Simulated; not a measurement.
# LaAs: single point with LDA

Crystal: LaAs.

```
CELL_PARAMETERS angstrom
0.00000 3.07550 3.07550
3.07550 0.00000 3.07550
3.07550 3.07550 0.00000
ATOMIC_POSITIONS crystal
La 0.50000 0.50000 0.50000
As 0.00000 0.00000 0.00000
```

```yaml
Program: an electronic-structure code
Task: single point
Functional: LDA
Potentials_or_basis: JTH PAW
Cutoff: "1350 eV (not typed: the program's choice for these potentials)"
k_mesh: 8 × 8 × 8
Occupations: fermi-dirac, width 0.01 eV
Spin: no spin polarisation
```

* Pressure: -2.8 GPa
* Band gap on the k mesh: none (metal or under the smearing width)

Levels at points of the mesh, in eV from the Fermi level:
```tsv
k point	band 10	band 11	band 12	band 13	band 14	band 15	band 16	band 17
(0.00, 0.00, 0.00)	-9.87	0.17	0.17	0.17	1.66	1.66	1.66	2.37
(0.00, 0.00, -0.50)	-8.55	-3.13	-1.65	-1.65	2.26	2.51	2.51	2.76
(0.00, -0.50, -0.50)	-9.51	-1.04	-0.12	-0.12	-0.12	2.61	2.65	2.71
```

It took 11 s on 1 thread of Arm Neoverse V1 (shared host), peak memory 0.47 GiB.

The run has no spin-orbit coupling, so splittings on La are missing.
